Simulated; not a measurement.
# SrCrO3: one candidate structure, part 2 of 2

Aim: relax SrCrO3 from this start, structure listed in a database for this formula (Pm-3m, No. 221), and see where it ends.

DFT PBE, scalar-relativistic, plane waves, PAW. Earlier steps stand in the parts before.

## Step 4: Full relaxation

input.yaml

```yaml
crystal:
  lattice:
    - [3.8443065811, 0.0, 0.0]
    - [0.0, 3.8443065811, 0.0]
    - [0.0, 0.0, 3.8443065811]
  atoms:
    - { symbol: Sr, position: [0.5, 0.5, 0.5] }
    - { symbol: Cr, position: [0.0, 0.0, 0.0], spin: 1.74 }
    - { symbol: O, position: [0.5, 0.0, 0.0] }
    - { symbol: O, position: [0.0, 0.5, 0.0] }
    - { symbol: O, position: [0.0, 0.0, 0.5] }
basis:
  ecutwfc: 420
kpoints:
  mp_grid: { grid: [10, 10, 10] }
hamiltonian:
  xc: pbe
scf:
  occupations: { method: gaussian, width: 0.1 }
output:
  forces: true
  stress: true
  eigenvalues: true
  populations: true
magnetization:
  spin_polarized: true
relax:
  adjacent_minimum: "off"
  f_tol: 0.01
  max_steps: 80
  cell: { stress_tol: 0.05 }
```

Launch:

```sh
dft run input.yaml --threads 1 --pin off --max-ram 2560MiB --backend cpu --events-out ev --progress --plain --runs-dir out
```

Standard output (excerpt; [...] marks lines left out):

```text
Warning: RAYON_NUM_THREADS=1 ignored (pool sized by the plan → 1); use --threads N
[...]
Pseudopotentials: kind: paw
Pseudopotential: Sr, paw, valence charge 10, recommended cutoff 420 eV (normal), Sr.paw
Pseudopotential: Cr, paw, valence charge 14, recommended cutoff 420 eV (normal), Cr.paw
Pseudopotential: O, paw, valence charge 6, recommended cutoff 420 eV (normal), O.paw
Functional definition: PBE
[...]
Crystal: 5 atoms, lattice volume = 56.814 Å³
Basis set: ecut = 420 eV, 1141 PW (Γ), exchange–correlation on 54×54×54 points (8 copies of the dense FFT grid, shifted against one another)
Bands: 27, of which v1, the nominal top of the filled ones, is band 21 counted from 1 (20 counted from 0)
Symmetry: 48 space group operations
Space group: Pm-3m (ITA 221), of the structure as read, at distance tolerance 3.8e-5 Å
[...]
--- Band table (eV; the first three rows and the last of 112) ---
[... band rows left out ...]
[...]
--- Relaxed structure (1 steps of the walk, 1 accepted, 1 SCFs on fresh bases) ---
  F+E_penalty+E_count = -8628.72009820 eV   max|allowed force component| = 3.011e-29 eV/Å   (the final SCF, on the basis selected at the relaxed cell)
  cell:  # Å, volume = 56.8138 Å³
    - [3.8443065811, 0.0, 0.0]
    - [0.0, 3.8443065811, 0.0]
    - [0.0, 0.0, 3.8443065811]
  atoms:
    - { symbol: Sr, position: [0.49999999999999994, 0.49999999999999994, 0.49999999999999994] }
    - { symbol: Cr, position: [0.0, 0.0, 0.0] }
    - { symbol: O, position: [0.49999999999999994, 0.0, 0.0] }
    - { symbol: O, position: [0.0, 0.49999999999999994, 0.0] }
    - { symbol: O, position: [0.0, 0.0, 0.49999999999999994] }
--- Löwdin populations: 5 sites ---
  site symbol       q [e]    m [muB]
     0     Sr      8.2497     0.0145
     1     Cr     12.8449     1.8359
     2      O      6.8514     0.0345
     3      O      6.8514     0.0345
     4      O      6.8514     0.0345
  spilling = 0.008360 (of n_electrons = 42.000000)
```

Run time: 28 s. Hardware: 1 thread of Arm Neoverse V1, shared host; peak memory 0.43 GiB.

Relaxation path:

| step | E - E(step 1) (eV/cell) | largest force component (eV/Å) | pressure (GPa) | volume (Å³) |
| --- | --- | --- | --- | --- |
| 1 | 0.0000 | 0.0000 | -0.01 | 56.81 |
| 2 | 0.0000 | 0.0000 | -0.01 | 56.81 |

Step 1 is the start. Step 2 repeats the geometry before it on a plane-wave basis chosen anew for that cell, so its energy need not be comparable with the rows above.

|  | before | after | change |
| --- | --- | --- | --- |
| a (Å) | 3.844 | 3.844 | 0.0 % |
| b (Å) | 3.844 | 3.844 | 0.0 % |
| c (Å) | 3.844 | 3.844 | 0.0 % |
| volume (Å³/atom) | 11.36 | 11.36 | 0.0 % |
| shortest distance (Å) | 1.922 | 1.922 | 0.0 % |
| space group (0.01 Å) | Pm-3m | Pm-3m | same |

Forces and stress were held to the start's 48 operations: a distortion of lower symmetry was not tested.

Site by site:

```csv
atom,moment in the atom's sphere (μB),Löwdin electrons
Sr1,0.00,8.25
Cr2,1.59,12.84
O3,0.02,6.85
O4,0.02,6.85
O5,0.02,6.85
```

The Löwdin counts miss 0.35 of the 42 electrons, which the atomic orbitals do not span, so they are no charges.

## Step 5: Variant: pseudopotentials.kind nc, ecutwfc left out

Changes to input.yaml since step 4:

```diff
@@ -11,4 +11,2 @@
     - { symbol: O, position: [0.0, 0.0, 0.5] }
-basis:
-  ecutwfc: 420
 kpoints:
@@ -17,2 +15,3 @@
   xc: pbe
+  pseudopotentials: { kind: nc }
 scf:
@@ -21,11 +20,5 @@
   forces: true
+  eigenvalues: true
   stress: true
-  eigenvalues: true
-  populations: true
 magnetization:
   spin_polarized: true
-relax:
-  adjacent_minimum: "off"
-  f_tol: 0.01
-  max_steps: 80
-  cell: { stress_tol: 0.05 }
```

Launch:

```sh
dft run input.yaml --threads 1 --pin off --max-ram 2560MiB --backend cpu --events-out ev --progress --plain --runs-dir out
```

Standard output:

```text
Warning: RAYON_NUM_THREADS=1 ignored (pool sized by the plan → 1); use --threads N
[... 1 set-up line as earlier in the session ...]
Pseudopotentials: kind: nc
Pseudopotential: Sr, nc, valence charge 10, recommended cutoff 925.187132 eV (normal), Sr.nc.paw (PseudoDojo's, or run here from an input of PseudoDojo's: the run reads no file of this project's for it)
Pseudopotential: Cr, nc, valence charge 14, recommended cutoff 1278.935154 eV (normal), Cr.nc.paw
Pseudopotential: O, nc, valence charge 6, recommended cutoff 1240 eV (normal), O.nc.paw
[... 5 set-up lines as earlier in the session ...]
Crystal: 5 atoms, lattice volume = 56.814 Å³
Basis set: ecut = 1278.935154 eV, 5887 PW (Γ), exchange–correlation on 90×90×90 points (8 copies of the dense FFT grid, shifted against one another)
Bands: 27, of which v1, the nominal top of the filled ones, is band 21 counted from 1 (20 counted from 0)
[... 2 set-up lines as earlier in the session ...]
Magnetic group: BNS 221.92 (UNI 1594), of the structure as read, at distance tolerance 3.8e-5 Å
k-points: 56 of 1000
Non-local potential: Sr, projectors of the file, l = 0: 2, l = 1: 2, l = 2: 2
Non-local potential: Cr, projectors of the file, l = 0: 2, l = 1: 2, l = 2: 2
[... 2 set-up lines as earlier in the session ...]
Starting moments: Σ|m| = 1.74 μB on 1 of 5 sites
[... 2 set-up lines as earlier in the session ...]
SCF iter   1: F=—  HF=-4917.575755 eV  |F-HF|=—  |Δ(HF+E_count)|=         —  Δρ=7.68e-2 (↑7.68e-2 ↓4.69e-2)  dr2=8.15e0  dr2_m=5.48e-1  M=1.595 μB ∫|m|=1.652 μB  β_m=0.30  ethr=3.10e-3  ⟨swp⟩=6.4  Hψ=14417  notcnv=0
preconditioner: auto → Kerker (q_TF=auto, 2.594 Å⁻¹)  [metal: Δε(μ)=0.012 eV  Ē_g=13.117 eV  σ=0.100 eV  W_gap=0.07  n_scr=18 (ndim 8)  ℏωp=27.9 eV  f_vac=0.000  D(μ)=4.45/eV (n_scr^D=56)]
spin=Collinear: Kerker preconditioning applied to the charge; magnetization (m = ρ↑ − ρ↓) channel mixes plain (no charge-response kernel on spin).
SCF iter   2: F=—  HF=-4916.362338 eV  |F-HF|=—  |Δ(HF+E_count)|=    1.21e0  Δρ=4.25e-2 (↑4.25e-2 ↓3.15e-2)  dr2=2.22e0  dr2_m=2.60e-1  M=1.664 μB ∫|m|=1.736 μB  β_m=0.30  ethr=3.10e-3  ⟨swp⟩=3.1  Hψ=6778  notcnv=0  defer=105
spin-set hold released at iteration 2 (site moments show no strong build): the magnetisation degrees of freedom join the quasi-Newton model from the next iteration; the mixer history was kept
SCF iter   3: F=—  HF=-4915.977837 eV  |F-HF|=—  |Δ(HF+E_count)|=   3.85e-1  Δρ=2.67e-2 (↑2.67e-2 ↓2.18e-2)  dr2=6.14e-1  dr2_m=1.37e-1  M=1.714 μB ∫|m|=1.794 μB  β_m=0.18  ethr=3.10e-3  ⟨swp⟩=2.8  Hψ=4813  notcnv=0  defer=113
SCF iter   4: F=—  HF=-4915.856153 eV  |F-HF|=—  |Δ(HF+E_count)|=   1.22e-1  Δρ=1.84e-2 (↑1.84e-2 ↓1.50e-2)  dr2=2.51e-1  dr2_m=1.07e-1  M=1.829 μB ∫|m|=1.901 μB  β_m=0.32  ethr=1.46e-3  ⟨swp⟩=3.2  Hψ=4810  notcnv=0  defer=114
SCF iter   5: F=—  HF=-4915.843820 eV  |F-HF|=—  |Δ(HF+E_count)|=   1.23e-2  Δρ=1.35e-2 (↑1.35e-2 ↓8.68e-3)  dr2=1.17e-1  dr2_m=3.58e-2  M=1.945 μB ∫|m|=2.024 μB  β_m=0.59  ethr=5.98e-4  ⟨swp⟩=2.9  Hψ=5190  notcnv=0  defer=116
SCF iter   6: F=—  HF=-4915.839108 eV  |F-HF|=—  |Δ(HF+E_count)|=   4.71e-3  Δρ=6.68e-3 (↑6.68e-3 ↓3.67e-3)  dr2=3.35e-2  dr2_m=5.13e-3  M=2.000 μB ∫|m|=2.090 μB  β_m=0.67  ethr=2.80e-4  ⟨swp⟩=2.5  Hψ=6582  notcnv=0  defer=113
SCF iter   7: F=—  HF=-4915.835879 eV  |F-HF|=—  |Δ(HF+E_count)|=   3.23e-3  Δρ=1.91e-3 (↑1.30e-3 ↓1.91e-3)  dr2=3.91e-3  dr2_m=5.48e-4  M=2.000 μB ∫|m|=2.091 μB  β_m=0.84  ethr=7.97e-5  ⟨swp⟩=1.7  Hψ=3526  notcnv=0  defer=112
SCF iter   8: F=—  HF=-4915.835640 eV  |F-HF|=—  |Δ(HF+E_count)|=   2.39e-4  Δρ=5.74e-4 (↑4.60e-4 ↓5.74e-4)  dr2=2.68e-4  dr2_m=7.86e-5  M=2.000 μB ∫|m|=2.090 μB  β_m=0.91  ethr=9.32e-6  ⟨swp⟩=1.5  Hψ=3407  notcnv=0  defer=111
SCF iter   9: F=—  HF=-4915.835627 eV  |F-HF|=—  |Δ(HF+E_count)|=   1.32e-5  Δρ=1.16e-4 (↑8.31e-5 ↓1.16e-4)  dr2=1.53e-5  dr2_m=1.92e-6  M=1.999 μB ∫|m|=2.089 μB  β_m=0.96  ethr=6.38e-7  ⟨swp⟩=2.2  Hψ=4575  notcnv=0  defer=111
SCF iter  10: F=—  HF=-4915.835608 eV  |F-HF|=—  |Δ(HF+E_count)|=   1.97e-5  Δρ=2.51e-5 (↑2.51e-5 ↓1.40e-5)  dr2=3.23e-7  dr2_m=1.44e-7  M=1.999 μB ∫|m|=2.089 μB  β_m=0.98  ethr=3.64e-8  ⟨swp⟩=2.3  Hψ=4875  notcnv=0  defer=111
SCF iter  11: F=-4915.835608 eV  HF=-4915.835608 eV  |F-HF|=3.27e-9  |Δ(HF+E_count)|=   3.03e-8  Δρ=3.25e-6 (↑3.25e-6 ↓1.73e-6)  dr2=7.95e-9  dr2_m=1.63e-9  M=1.999 μB ∫|m|=2.089 μB  ethr=2.38e-10  ⟨swp⟩=9.8  Hψ=15257  notcnv=0
SCF 1 converged in 11 iterations: F = -4915.835608 eV  dr2 = 7.95e-9
SCF converged after 11 iterations
Magnetization: 1.9994 μB (21.9997 up, 20.0003 down)
Absolute magnetization: 2.0893 μB (∫|ρ↑−ρ↓|)
Spin contamination: 0.0365 ħ² per cell (⟨S²⟩ above its minimum at these occupations)
Per-site moments (μB) at R_I (Å): [(0.002627313486879371, 1.1213132916380517), (1.5850595213096297, 0.792888232351875), (0.02158103832809073, 0.792888232351875), (0.021581038328091107, 0.792888232351875), (0.021581038328091003, 0.792888232351875)]
Free energy (F): -4915.835608 eV
Harris-Foulkes:  -4915.835608 eV  (|F-HF|=3.27e-9)
Internal energy: -4915.811088 eV  (E = F + TS)
E sigma→0 (E₀):  -4915.823348 eV
Entropy (-TS):   -0.024519 eV (-4.904 meV/atom)
Fermi energy:    11.600690 eV
--- Per-component energies (eV) ---
  E_band       = -262.754766
  E_kinetic    = 2251.110479
  E_local      = -3598.943771  (includes V_loc(G=0)·N_el)
  E_nonlocal   = -280.572415
  E_hartree    = 1160.116347
  E_xc         = -1161.239803
  E_vxc        = -954.581412  (∫ρ·V_xc dr)
  E_ewald      = -3286.281924
  E_smearing   = -0.024519  (= −TS)
  E_closure    = -0.000000  (closes the sum)
  Σ components = -4915.835608   (vs F -4915.835608, Δ=0.00e0)
--- Forces (eV/Å), atoms counted from 1 ---
  atom   1  Sr     0.00000000    -0.00000000     0.00000000
  atom   2  Cr    -0.00000000     0.00000000     0.00000000
  atom   3  O      0.00000000    -0.00000000     0.00000000
  atom   4  O      0.00000000    -0.00000000    -0.00000000
  atom   5  O      0.00000000     0.00000000    -0.00000000
  max |Σ_I F_I| component: 6.19e-29 eV/Å
--- Stress (GPa, compression-positive) ---
       -0.150513       0.000000       0.000000
        0.000000      -0.150513       0.000000
        0.000000       0.000000      -0.150513
  P = ⅓ Tr σ = -0.1505 GPa (-1.505 kbar)
--- Band table (eV; the first three rows and the last of 112) ---
  k-point 0 ↑: bands = ["-62.1149", "-33.4478", "-33.4478", "-33.4478", "-22.0085", "-7.4204", "-6.1086", "-6.1086", "-4.0137", "-4.0137", "-4.0137", "6.9453", "6.9453", "6.9453", "9.1904", "9.1904", "9.1904", "9.6168", "9.6168", "9.6168", "9.9792", "9.9792", "9.9792", "11.8827", "11.8827", "16.0958", "16.0958"]
  k-point 1 ↑: bands = ["-62.1149", "-33.4489", "-33.4477", "-33.4477", "-22.0056", "-7.4183", "-6.1382", "-6.1044", "-4.0076", "-4.0076", "-3.9439", "6.7772", "6.9396", "6.9396", "8.8119", "8.8119", "9.0979", "9.5800", "9.6225", "9.6976", "9.6976", "10.2691", "10.2691", "11.8841", "12.3129", "16.2677", "16.2813"]
  k-point 2 ↑: bands = ["-62.1148", "-33.4521", "-33.4475", "-33.4475", "-21.9980", "-7.4275", "-6.1822", "-6.0934", "-3.9914", "-3.9914", "-3.7782", "6.3515", "6.9282", "6.9282", "8.2996", "8.2996", "8.8719", "8.9098", "9.6375", "9.6536", "9.6536", "10.8060", "10.8060", "11.8873", "13.0590", "16.7467", "16.7633"]
  k-point 55 ↓: bands = ["-60.2246", "-31.5498", "-31.5498", "-31.5498", "-21.9294", "-6.0175", "-6.0175", "-6.0175", "-4.3153", "-4.3153", "-4.3153", "4.8879", "5.9117", "5.9117", "6.7387", "6.7387", "6.7387", "10.4930", "10.4930", "10.4930", "13.9729", "13.9729", "13.9729", "17.0313", "17.0313", "17.7602", "17.7602"]
```

Run time: 51 s. Hardware: 1 thread of Arm Neoverse V1, shared host; peak memory 0.78 GiB.

```csv
run,ending,energy change,pressure (GPa),gap (eV),abs. moment (μB),force (eV/Å),cycles,time
step 4,converged,-,0.0,0.00,2.08,0.00,-,28 s
variant,converged,not comparable,-0.2,0.00,2.09,0.00,11,51 s
```

After a change of potentials the difference of the totals has no physical meaning; pressure, gap, moments and forces, where computed, barely move.

## Step 6: Results

The summary covers parts 1 to 2. Changes of volume or cell count from the first structure of part 1.

Formation energies count from the elements, computed with the same settings in runs not shown here.

| quantity | value |
| --- | --- |
| cell | a = 3.844 Å, b = 3.844 Å, c = 3.844 Å, α = 90.00°, β = 90.00°, γ = 90.00° |
| space group | Pm-3m (No. 221) |
| volume | 11.36 Å³/atom |
| gap on the mesh | none (metal) |
| formation energy from the elements | -2.366 eV/atom |
| largest moment | 1.59 μB |

The space group stayed Pm-3m, and from the first guess the volume went from 11.80 to 11.36 Å³/atom. With -2.37 eV/atom it lies under the elements, which doesn't yet make it stable against other compounds of them.
